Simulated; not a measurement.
# Li2S: course of a relaxation

Theory: DFT PBE, scalar-relativistic, plane waves, PAW. Settings: 420 eV cutoff, 8×8×8 k-mesh, Gaussian smearing of 0.02 eV, no spin polarisation.

What was changed in Rb2O: O → S, Rb → Li on all its sites, cell and atoms relaxed.

Input:

```yaml
crystal:
  lattice:
    - [0.0, 2.7295467708, 2.7295467708]
    - [2.7295467708, 0.0, 2.7295467708]
    - [2.7295467708, 2.7295467708, 0.0]
  atoms:
    - { symbol: Li, position: [0.25, 0.25, 0.25] }
    - { symbol: Li, position: [0.75, 0.75, 0.75] }
    - { symbol: S, position: [0.0, 0.0, 0.0] }
basis:
  ecutwfc: 420
kpoints:
  mp_grid: { grid: [8, 8, 8] }
hamiltonian:
  xc: pbe
scf:
  occupations: { method: gaussian, width: 0.02 }
output:
  forces: true
  stress: true
  eigenvalues: true
relax:
  adjacent_minimum: "off"
  f_tol: 0.01
  max_steps: 60
  cell: { stress_tol: 0.1 }
```

F is the free energy. Steps run on the plane waves of an earlier cell, but the last one, and at times one on the way, on a freshly chosen basis, so a repeated geometry can differ a little in energy.

Steps:

| step | F − F(1) (eV) | largest force component (eV/Å) | V (Å³/atom) | P (GPa) |
| --- | --- | --- | --- | --- |
| 1 | 0.0000 | 0.000 | 13.558 | 6.96 |
| 2 | -0.0866 | 0.000 | 14.507 | 2.99 |
| 3 | -0.1117 | 0.000 | 15.313 | 0.44 |
| 4 | -0.1124 | 0.000 | 15.463 | 0.04 |
| 5 | -0.1125 | 0.000 | 15.463 | 0.04 |

Relaxed structure:

```yaml
crystal:
  lattice:
    - [0.00000, 2.85183, 2.85183]
    - [2.85183, 0.00000, 2.85183]
    - [2.85183, 2.85183, 0.00000]
  atoms:
    - { symbol: Li, position: [0.25000, 0.25000, 0.25000] }
    - { symbol: Li, position: [0.75000, 0.75000, 0.75000] }
    - { symbol: S, position: [0.00000, 0.00000, 0.00000] }
```

The structure is cubic, space group Fm-3m (No. 225). Conventional cell: a = 5.704 Å, b = 5.704 Å, c = 5.704 Å, α = 90.00°, β = 90.00°, γ = 90.00°. Li (site symmetry -43m) has 4 S at 2.47 Å as nearest neighbours. Around S (site symmetry m-3m) lie 8 Li at 2.47 Å.

The run converged. The run took of the order of 4 core-seconds.